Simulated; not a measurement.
TePd: band structure with PBE

Crystal: TePd.

```
Te Pd
1.0
     4.15210    0.00000    0.00000
    -2.07605    3.59582    0.00000
     0.00000    0.00000    5.67190
Te Pd
2 2
Direct
  0.66667 0.33333 0.75000
  0.33333 0.66667 0.25000
  0.00000 0.00000 0.50000
  0.00000 0.00000 0.00000
```

```yaml
Program: an electronic-structure code
Task: band structure
Functional: PBE
Potentials_or_basis: built-in PAW
Cutoff: "420 eV (not typed: the program's choice for these potentials)"
k_mesh: 5 × 5 × 4
Occupations: fermi-dirac, width 0.05 eV
Spin: spin-orbit coupling, no magnetisation
Path: "[[\"G\", \"M\", \"K\", \"G\", \"A\", \"L\", \"H\", \"A\"], [\"L\", \"M\"], [\"K\", \"H\"]]"
Points_for_each_segment_of_the_path: 14
```

```json
{"Pressure": "4.5 GPa", "Band gap on the k mesh": "none (metal or under the smearing width)"}
```

Stress tensor (GPa, compression positive):
```
4.59 0.00 0.00
0.00 4.59 0.00
0.00 0.00 4.21
```

Levels at the corners of the path, in eV from the Fermi level:
```csv
point,band 64,band 65,band 66,band 67,band 68,band 69,band 70,band 71,band 72,band 73
Γ,-0.79,-0.31,-0.31,0.56,0.56,1.62,1.62,1.87,1.87,2.35
M,-2.22,-2.16,-2.16,-1.55,-1.55,0.81,0.81,2.18,2.18,3.92
K,-2.19,-1.24,-1.24,-1.10,-1.10,-0.51,-0.51,-0.46,-0.46,2.99
Γ,-0.79,-0.31,-0.31,0.56,0.56,1.62,1.62,1.87,1.87,2.35
A,-1.86,0.62,0.62,0.62,0.62,1.03,1.03,1.03,1.03,4.49
L,-2.58,-0.48,-0.48,-0.48,-0.48,0.44,0.44,0.44,0.44,3.37
H,-2.26,-2.06,-2.06,-1.91,-1.91,1.94,1.94,2.13,2.13,5.23
A,-1.86,0.62,0.62,0.62,0.62,1.03,1.03,1.03,1.03,4.49
L,-2.58,-0.48,-0.48,-0.48,-0.48,0.44,0.44,0.44,0.44,3.37
M,-2.22,-2.16,-2.16,-1.55,-1.55,0.81,0.81,2.18,2.18,3.92
K,-2.19,-1.24,-1.24,-1.10,-1.10,-0.51,-0.51,-0.46,-0.46,2.99
H,-2.26,-2.06,-2.06,-1.91,-1.91,1.94,1.94,2.13,2.13,5.23
```

It took 36 s on 2 threads of AMD EPYC 9R45 96-Core Processor (Zen 5), with other jobs on the host, peak memory 1.1 GiB.
